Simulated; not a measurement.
# MnPd (P4/mmm): settings compared, part 2 of 2

The steps go on from the part before.

### Step 4. Band structure, BLYP, collinear spin, ferromagnetic start

input.yaml reads:

```yaml
crystal:
  lattice:
    - [2.877, 0.0, 0.0]
    - [0.0, 2.877, 0.0]
    - [0.0, 0.0, 3.585]
  atoms:
    - { symbol: Pd, position: [0.5, 0.5, 0.5] }
    - { symbol: Mn, position: [0.0, 0.0, 0.0], spin: 4.0 }
hamiltonian:
  xc: blyp
  pseudopotentials: { kind: paw }
magnetization:
  spin_polarized: true
kpoints:
  mp_grid: { grid: [9, 9, 8] }
  band_path:
    path:
      - [[0.0, 0.0, 0.0], [0.0, 0.5, 0.0], [0.5, 0.5, 0.0], [0.0, 0.0, 0.0], [0.0, 0.0, 0.5], [0.0, 0.5, 0.5], [0.5, 0.5, 0.5], [0.0, 0.0, 0.5]]
      - [[0.0, 0.5, 0.0], [0.0, 0.5, 0.5]]
      - [[0.5, 0.5, 0.0], [0.5, 0.5, 0.5]]
    npoints: 14
scf:
  occupations: { method: fermi_dirac, width: 0.05 }
  n_extra_bands: 6
output:
  forces: true
  stress: true
  eigenvalues: true
  fatbands: false
```

Potentials or basis: built-in PAW.

Command:

```console
> dft run input.yaml --threads 2 --pin off --max-ram 5632MiB --backend cpu --events-out ev --progress --plain --runs-dir out
```

What it wrote:

```text
Warning: RAYON_NUM_THREADS=2 ignored (pool sized by the plan → 2); use --threads N
scf.n_extra_bands = 6 over 17 filled bands (N_el = 33.0): the run solves 23 bands
Engine: dft, x86_64-unknown-linux-gnu
Pseudopotentials: kind: paw
Pseudopotential: Pd, paw, valence charge 18, recommended cutoff 420 eV (normal), Pd.paw
Pseudopotential: Mn, paw, valence charge 15, recommended cutoff 420 eV (normal), Mn.paw
Functional definition: BLYP
  parameter beta = 0.0042
  parameter a = 0.04918
  parameter b = 0.132
  parameter c = 0.2533
  parameter d = 0.349
  exchange = b88_x(beta = beta)
  correlation = lyp_c(a = a, b = b, c = c, d = d)
Crystal: 2 atoms, lattice volume = 29.674 Å³
Basis set: ecut = 420 eV, 575 PW (Γ), exchange–correlation on 40×40×48 points (8 copies of the dense FFT grid, shifted against one another)
Bands: 23, of which v1, the nominal top of the filled ones, is band 17 counted from 1 (16 counted from 0)
Symmetry: 16 space group operations
Space group: P4/mmm (ITA 123), of the structure as read, at distance tolerance 3.1e-5 Å
Magnetic group: BNS 123.339 (UNI 999), of the structure as read, at distance tolerance 3.1e-5 Å
k-points: 75 of 648
Non-local potential: Pd, projectors of the file, l = 0: 2, l = 1: 2, l = 2: 2, l = 3: 1
Non-local potential: Mn, projectors of the file, l = 0: 3, l = 1: 2, l = 2: 3, l = 3: 1
PAW form: soft (Blöchl's): semilocal exchange-correlation on the pseudo side does not see the compensation charge
PAW frozen core: Pd, regenerated for the run's functional, and the local potential with it (the file was generated under x = pbe(κ = 0.804, μ = 0.2195149727645171), c = pbe(β = 0.06672455060314922))
PAW frozen core: Mn, regenerated for the run's functional, and the local potential with it (the file was generated under x = pbe(κ = 0.804, μ = 0.2195149727645171), c = pbe(β = 0.06672455060314922))
PAW one-centre angular grid: Pd, 590 points (default); XC on 64 Gauss nodes
PAW one-centre angular grid: Mn, 590 points (default); XC on 64 Gauss nodes
Initial density: superposition of atomic densities (chi_scale 0.1, normalization cell)
Starting moments: Σ|m| = 4 μB on 1 of 2 sites
Initial wavefunctions: pseudopotential atomic-orbital guess
Functional: x = b88, c = lyp
SCF iter   1: F=—  HF=-10895.433379 eV  |F-HF|=—  |Δ(HF+E_count)|=         —  Δρ=1.37e-1 (↑9.71e-2 ↓1.37e-1)  dr2=2.29e1  dr2_m=3.11e-1  M=3.344 μB ∫|m|=3.430 μB  β_m=0.30  ethr=3.10e-3  ⟨swp⟩=5.1  Hψ=13071  notcnv=0
Mixer restart at iter 1: flushing history
preconditioner: auto → none  [metal: Δε(μ)=0.008 eV  Ē_g=8.097 eV  σ=0.050 eV  W_gap=0.04  n_scr=6 (ndim 8)  ℏωp=28.1 eV  f_vac=0.000  D(μ)=3.44/eV (n_scr^D=40)  sad-step TF]
SCF iter   2: F=—  HF=-10894.104295 eV  |F-HF|=—  |Δ(HF+E_count)|=    1.33e0  Δρ=4.96e-2 (↑2.69e-2 ↓4.96e-2)  dr2=1.97e0  dr2_m=1.43e-1  M=4.153 μB ∫|m|=4.207 μB  β_m=0.35  ethr=3.10e-3  ⟨swp⟩=3.0  Hψ=7908  notcnv=0  defer=100
SCF iter   3: F=—  HF=-10893.977437 eV  |F-HF|=—  |Δ(HF+E_count)|=   1.27e-1  Δρ=2.52e-2 (↑2.52e-2 ↓2.18e-2)  dr2=7.63e-2  dr2_m=1.07e-1  M=4.301 μB ∫|m|=4.360 μB  β_m=0.53  ethr=3.10e-3  ⟨swp⟩=2.0  Hψ=5433  notcnv=0  defer=129
SCF iter   4: F=—  HF=-10894.014113 eV  |F-HF|=—  |Δ(HF+E_count)|=   3.67e-2  Δρ=1.53e-2 (↑1.03e-2 ↓1.53e-2)  dr2=1.62e-1  dr2_m=1.12e-2  M=4.316 μB ∫|m|=4.384 μB  β_m=0.42  ethr=2.31e-4  ⟨swp⟩=2.8  Hψ=7278  notcnv=0  defer=155
SCF iter   5: F=—  HF=-10893.984570 eV  |F-HF|=—  |Δ(HF+E_count)|=         —  Δρ=7.40e-3 (↑7.36e-3 ↓7.40e-3)  dr2=5.53e-3  dr2_m=1.40e-2  M=4.330 μB ∫|m|=4.408 μB  β_m=0.42  ethr=2.31e-4  ⟨swp⟩=2.6  Hψ=6103  notcnv=0  defer=157
Mixer restart at iter 5: flushing history
SCF iter   6: F=—  HF=-10893.984826 eV  |F-HF|=—  |Δ(HF+E_count)|=   2.56e-4  Δρ=5.40e-3 (↑5.40e-3 ↓4.45e-3)  dr2=2.19e-3  dr2_m=5.90e-3  M=4.329 μB ∫|m|=4.411 μB  β_m=0.60  ethr=1.67e-5  ⟨swp⟩=2.0  Hψ=5344  notcnv=0  defer=157
SCF iter   7: F=—  HF=-10893.986448 eV  |F-HF|=—  |Δ(HF+E_count)|=   1.62e-3  Δρ=2.77e-3 (↑2.74e-3 ↓2.77e-3)  dr2=7.95e-3  dr2_m=4.73e-4  M=4.327 μB ∫|m|=4.413 μB  β_m=0.53  ethr=6.63e-6  ⟨swp⟩=2.0  Hψ=6677  notcnv=0  defer=157
SCF iter   8: F=—  HF=-10893.985364 eV  |F-HF|=—  |Δ(HF+E_count)|=   1.08e-3  Δρ=4.70e-4 (↑4.70e-4 ↓3.05e-4)  dr2=5.68e-5  dr2_m=3.05e-5  M=4.327 μB ∫|m|=4.416 μB  β_m=0.59  ethr=6.63e-6  ⟨swp⟩=2.1  Hψ=5811  notcnv=0  defer=157
SCF iter   9: F=—  HF=-10893.985456 eV  |F-HF|=—  |Δ(HF+E_count)|=   9.15e-5  Δρ=1.89e-4 (↑1.40e-4 ↓1.89e-4)  dr2=1.26e-5  dr2_m=4.17e-6  M=4.327 μB ∫|m|=4.417 μB  β_m=0.54  ethr=1.72e-7  ⟨swp⟩=2.3  Hψ=5486  notcnv=0  defer=157
SCF iter  10: F=—  HF=-10893.985454 eV  |F-HF|=—  |Δ(HF+E_count)|=   1.76e-6  Δρ=5.99e-5 (↑5.33e-5 ↓5.99e-5)  dr2=5.79e-7  dr2_m=7.22e-7  M=4.327 μB ∫|m|=4.417 μB  β_m=0.66  ethr=3.82e-8  ⟨swp⟩=2.3  Hψ=5134  notcnv=0  defer=157
SCF iter  11: F=—  HF=-10893.985455 eV  |F-HF|=—  |Δ(HF+E_count)|=   1.23e-6  Δρ=1.26e-5 (↑1.26e-5 ↓9.79e-6)  dr2=1.24e-8  dr2_m=3.09e-8  M=4.327 μB ∫|m|=4.417 μB  β_m=0.78  ethr=1.75e-9  ⟨swp⟩=2.0  Hψ=4860  notcnv=0  defer=157
SCF iter  12: F=-10893.985455 eV  HF=-10893.985455 eV  |F-HF|=2.74e-9  |Δ(HF+E_count)|=   1.60e-8  Δρ=2.23e-6 (↑2.23e-6 ↓1.29e-6)  dr2=3.14e-9  dr2_m=1.38e-10  M=4.327 μB ∫|m|=4.417 μB  ethr=3.77e-11  ⟨swp⟩=5.2  Hψ=12375  notcnv=0
SCF 1 converged in 12 iterations: F = -10893.985455 eV  dr2 = 3.14e-9
NSCF: frozen V_eff on 129 k-points
SCF converged after 12 iterations
Magnetization: 4.3267 μB (18.6633 up, 14.3367 down)
Absolute magnetization: 4.4174 μB (∫|ρ↑−ρ↓|, with the PAW one-centre terms)
Spin contamination: 0.0917 ħ² per cell (⟨S²⟩ above its minimum at these occupations)
Per-site moments (μB) at R_I (Å): [(0.3698442628521345, 1.1184472353411168), (3.858735959353435, 1.1184472353411168)]
Free energy (F): -10893.985455 eV
Harris-Foulkes:  -10893.985455 eV  (|F-HF|=2.74e-9)
Internal energy: -10893.977758 eV  (E = F + TS)
E sigma→0 (E₀):  -10893.981606 eV
Entropy (-TS):   -0.007697 eV (-3.849 meV/atom)
Fermi energy:    17.869264 eV
--- Per-component energies (eV) ---
  E_band       = -374.140564
  E_kinetic    = 816.731012
  E_local      = -3701.025124  (includes V_loc(G=0)·N_el)
  E_nonlocal   = 462.551268
  E_hartree    = 1514.249442
  E_xc         = -277.265488
  E_vxc        = -349.927766  (∫ρ·V_xc dr)
  E_paw        = -5081.429935  (= ΣΔE_a)
  E_vpaw       = -630.972334  (= ΣTr[D̂ρ^β])
  E_aug_tail   = 0.000182  (compensation charges beyond the density's cutoff)
  E_ewald      = -4627.888324
  E_core_change = 0.099210  (= ΣΔE_core)
  E_smearing   = -0.007697  (= −TS)
  E_closure    = 0.000000  (closes the sum)
  Σ components = -10893.985455   (vs F -10893.985455, Δ=0.00e0)
--- Forces (eV/Å), atoms counted from 1 ---
  atom   1  Pd     0.00000000    -0.00000000     0.00000000
  atom   2  Mn    -0.00000000    -0.00000000     0.00000000
  max |Σ_I F_I| component: 6.51e-30 eV/Å
--- Stress (GPa, compression-positive) ---
       11.684594       0.000000       0.000000
        0.000000      11.684594       0.000000
        0.000000       0.000000       6.743934
  P = ⅓ Tr σ = 10.0377 GPa (100.377 kbar)
--- Band table (eV; the first three rows and the last of 150) ---
  k-point 0 ↑: bands = ["-66.8571", "-63.0006", "-32.6260", "-32.5109", "-32.5109", "-31.7883", "-31.7754", "-31.7754", "10.1410", "12.5380", "12.7198", "14.6436", "14.6436", "15.4460", "15.6393", "16.4268", "17.0615", "17.3420", "17.3420", "21.8844", "28.3252", "28.3252", "28.8044"]
  k-point 1 ↑: bands = ["-66.8570", "-63.0006", "-32.6235", "-32.5095", "-32.5095", "-31.7933", "-31.7768", "-31.7768", "10.3540", "12.6243", "12.7962", "14.7019", "14.7019", "15.3413", "15.6886", "16.3666", "17.0038", "17.1758", "17.1758", "20.8538", "28.7274", "28.7274", "30.0587"]
  k-point 2 ↑: bands = ["-66.8567", "-63.0007", "-32.6173", "-32.5061", "-32.5061", "-31.8057", "-31.7802", "-31.7802", "10.9649", "12.8375", "13.0109", "14.8757", "14.8757", "15.0588", "15.8300", "16.2044", "16.7578", "16.7578", "16.8421", "18.9129", "29.8444", "29.8444", "32.5089"]
  k-point 74 ↓: bands = ["-66.5013", "-58.8543", "-32.2850", "-32.2846", "-32.2427", "-27.8616", "-27.8613", "-27.7826", "13.4566", "13.9096", "13.9713", "16.2640", "16.7060", "16.7875", "17.1984", "17.8660", "19.9476", "20.6152", "24.9156", "24.9185", "26.3013", "26.3635", "27.2310"]
```

It took 3.6 s on 2 threads of Intel Xeon 6975P-C (Granite Rapids), shared host; peak memory 0.46 GiB.

What came out:

- Free energy: -10893.9855 eV
- Pressure: 10.0 GPa
- Band gap on the k mesh: none (metal or under the smearing width)
- Net moment: 4.33 μB per cell
- Absolute moment: 4.42 μB per cell
- Site moments: Pd +0.37; Mn +3.86 μB

Levels at the corners of the path, in eV from the Fermi level:
Spin up:
```tsv
point	band 15	band 16	band 17	band 18	band 19	band 20	band 21	band 22
Γ	-2.23	-1.44	-0.81	-0.53	-0.53	4.02	10.46	10.46
X	-2.66	-2.10	-2.10	-1.69	0.24	0.84	11.54	11.88
M	-0.93	-0.87	-0.34	-0.34	1.45	1.45	7.47	8.01
Γ	-2.23	-1.44	-0.81	-0.53	-0.53	4.02	10.46	10.46
Z	-1.92	-1.92	-1.82	-1.64	-1.63	-1.46	15.37	15.55
R	-1.14	-1.04	-0.58	-0.58	-0.11	0.29	5.46	5.74
A	-1.87	-1.64	-1.04	-0.86	7.24	7.24	7.43	7.43
Z	-1.92	-1.92	-1.82	-1.64	-1.63	-1.46	15.37	15.55
X	-2.66	-2.10	-2.10	-1.69	0.24	0.84	11.54	11.88
R	-1.14	-1.04	-0.58	-0.58	-0.11	0.29	5.46	5.74
M	-0.93	-0.87	-0.34	-0.34	1.45	1.45	7.47	8.01
A	-1.87	-1.64	-1.04	-0.86	7.24	7.24	7.43	7.43
```
Spin down:
| point | band 11 | band 12 | band 13 | band 14 | band 15 | band 16 | band 17 | band 18 |
| --- | --- | --- | --- | --- | --- | --- | --- | --- |
| Γ | -4.51 | -2.39 | -2.39 | -1.56 | 0.47 | 1.37 | 2.29 | 2.33 |
| X | -3.54 | -2.72 | -2.47 | -1.87 | 0.06 | 0.19 | 1.15 | 1.22 |
| M | -4.00 | -4.00 | -0.47 | 0.86 | 1.86 | 1.86 | 2.32 | 2.34 |
| Γ | -4.51 | -2.39 | -2.39 | -1.56 | 0.47 | 1.37 | 2.29 | 2.33 |
| Z | -4.09 | -2.26 | -2.26 | -1.57 | -1.43 | -0.21 | 1.35 | 1.35 |
| R | -2.82 | -2.56 | -2.03 | 0.28 | 0.36 | 0.51 | 0.80 | 2.11 |
| A | -3.93 | -1.57 | -1.21 | -0.55 | -0.55 | -0.47 | 2.10 | 2.86 |
| Z | -4.09 | -2.26 | -2.26 | -1.57 | -1.43 | -0.21 | 1.35 | 1.35 |
| X | -3.54 | -2.72 | -2.47 | -1.87 | 0.06 | 0.19 | 1.15 | 1.22 |
| R | -2.82 | -2.56 | -2.03 | 0.28 | 0.36 | 0.51 | 0.80 | 2.11 |
| M | -4.00 | -4.00 | -0.47 | 0.86 | 1.86 | 1.86 | 2.32 | 2.34 |
| A | -3.93 | -1.57 | -1.21 | -0.55 | -0.55 | -0.47 | 2.10 | 2.86 |

Caveat: the PAW data sets come from PBE, with cores solved anew for the run's functional, which leaves a small shift of forces and pressure.

### Step 5. Band structure, r2SCAN, collinear spin, ferromagnetic start

Edit input.yaml of step 4 so:

```diff
@@ -9,3 +9,3 @@
 hamiltonian:
-  xc: blyp
+  xc: r2scan
   pseudopotentials: { kind: paw }
@@ -29 +29,5 @@
   fatbands: false
+  write_density: true
+  write_potential: true
+  elf: true
+  volumetric_format: npy
```

Command:

```console
> dft run input.yaml --threads 2 --pin off --max-ram 5632MiB --backend cpu --events-out ev --progress --plain --runs-dir out
```

Run time: 7.6 s. Hardware: 2 threads of Intel Xeon 6975P-C (Granite Rapids), shared host; peak memory 0.53 GiB.

Results (log left out):

```yaml
Free_energy: -10890.6436 eV
Pressure: 1.8 GPa
Band_gap_on_the_k_mesh: none (metal or under the smearing width)
Net_moment: 4.49 μB per cell
Absolute_moment: 4.68 μB per cell
Site_moments: Pd +0.32; Mn +4.13 μB
```

Stress tensor (GPa, compression positive):
```
 4.14  0.00  0.00
 0.00  4.14  0.00
 0.00  0.00 -2.96
```

Levels at the corners of the path, in eV from the Fermi level:
Spin up:
| point | band 17 | band 18 | band 19 | band 20 | band 21 | band 22 |
| --- | --- | --- | --- | --- | --- | --- |
| Γ | -1.29 | -1.08 | -1.08 | 3.87 | 10.64 | 10.64 |
| X | -2.57 | -2.30 | -0.43 | 0.68 | 11.60 | 11.86 |
| M | -0.92 | -0.92 | 1.13 | 1.13 | 7.48 | 8.02 |
| Γ | -1.29 | -1.08 | -1.08 | 3.87 | 10.64 | 10.64 |
| Z | -2.40 | -2.37 | -2.07 | -1.79 | 15.23 | 15.86 |
| R | -1.17 | -1.11 | -0.58 | -0.03 | 5.44 | 5.63 |
| A | -1.97 | -1.06 | 7.18 | 7.18 | 7.26 | 7.26 |
| Z | -2.40 | -2.37 | -2.07 | -1.79 | 15.23 | 15.86 |
| X | -2.57 | -2.30 | -0.43 | 0.68 | 11.60 | 11.86 |
| R | -1.17 | -1.11 | -0.58 | -0.03 | 5.44 | 5.63 |
| M | -0.92 | -0.92 | 1.13 | 1.13 | 7.48 | 8.02 |
| A | -1.97 | -1.06 | 7.18 | 7.18 | 7.26 | 7.26 |
Spin down:
```tsv
point	band 11	band 12	band 13	band 14	band 15	band 16	band 17	band 18
Γ	-4.73	-2.49	-2.49	-1.67	1.22	2.09	3.20	3.20
X	-3.85	-2.97	-2.67	-2.03	0.64	0.86	1.23	1.98
M	-4.22	-4.22	-0.41	1.29	1.53	1.53	3.10	3.10
Γ	-4.73	-2.49	-2.49	-1.67	1.22	2.09	3.20	3.20
Z	-4.34	-2.45	-2.45	-1.72	-1.56	0.45	2.20	2.20
R	-2.96	-2.66	-2.06	-0.32	0.09	0.72	1.55	2.92
A	-4.31	-1.64	-1.05	-0.41	-0.20	-0.20	3.06	3.89
Z	-4.34	-2.45	-2.45	-1.72	-1.56	0.45	2.20	2.20
X	-3.85	-2.97	-2.67	-2.03	0.64	0.86	1.23	1.98
R	-2.96	-2.66	-2.06	-0.32	0.09	0.72	1.55	2.92
M	-4.22	-4.22	-0.41	1.29	1.53	1.53	3.10	3.10
A	-4.31	-1.64	-1.05	-0.41	-0.20	-0.20	3.06	3.89
```

Caveat: the magnetic or orbital state may not be the lowest; the PAW data sets come from PBE, with cores solved anew for the run's functional, which leaves a small shift of forces and pressure.

### Step 6. Summary

| level | k mesh | cutoff (eV) | points for each segment of the path | mesh quality | gap on the mesh (eV) | pressure (GPa) | moment (μB) |
| --- | --- | --- | --- | --- | --- | --- | --- |
| HSEsol | 5 × 5 × 4 | 420 | 4 | coarse | none | 1.7 | 4.77 |
| revPBE | 9 × 9 × 8 | 420 | 14 | not flagged | none | 6.4 | 4.39 |
| BLYP | 9 × 9 × 8 | 420 | 14 | not flagged | none | 10.0 | 4.33 |
| r2SCAN | 9 × 9 × 8 | 500 | 14 | not flagged | none | 1.8 | 4.49 |

Alike in all rows: task band structure; potentials or basis built-in PAW; spin collinear, ferromagnetic start; cell as given; smearing fermi-dirac 0.05 eV.

Caveats: some runs use coarse meshes; the PAW data sets come from PBE, with cores solved anew for the run's functional, which leaves a small shift of forces and pressure; the magnetic or orbital state may not be the lowest (some runs); the thresholds are loose for stress (some runs).

Absolute energies hang on the potentials; compare differences alone.
